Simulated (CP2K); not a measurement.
Crystal: NiS.

```
CELL_PARAMETERS angstrom
3.42500 0.00000 0.00000
-1.71250 2.96614 0.00000
0.00000 0.00000 5.34000
ATOMIC_POSITIONS crystal
Ni 0.00000 0.00000 0.50000
Ni 0.00000 0.00000 0.00000
S 0.66667 0.33333 0.75000
S 0.33333 0.66667 0.25000
```

Base run:

```yaml
Program: CP2K 2026.2
Functional: rev-vdW-DF2
Potentials_or_basis: GTH_POTENTIALS Ni GTH-PBE-q18; POTENTIAL_UZH S GTH-PBE-q6; TZVP-MOLOPT-SR-GTH, TZVP-MOLOPT-PBE-GTH basis
Density_cutoff: 13606 eV
k_mesh: 9 × 9 × 5
Occupations: fermi-dirac, width 0.05 eV
Spin: collinear spin, ferromagnetic start
Starting_moments: "[1.0, 1.0, 0.0, 0.0] μB"
```

Its results: pressure -3.0 GPa.

Q: The run is repeated on the same cell with these changes: functional from rev-vdW-DF2 to RPBE. What comes out?

A: Pressure 2.2 GPa.

Caveats: the potentials were made for another functional, which shifts forces and pressure; the basis of atomic orbitals isn't converged, which shifts pressures, moduli and gaps.

Wall time of the runs with 4 atoms in the input: rev-vdW-DF2 single point, 1.9 min; RPBE single point, 2.2 min. They ran on one thread of Arm Neoverse V2. The times give a sense of scale, and aren't a controlled comparison. The hosts were shared with other jobs.
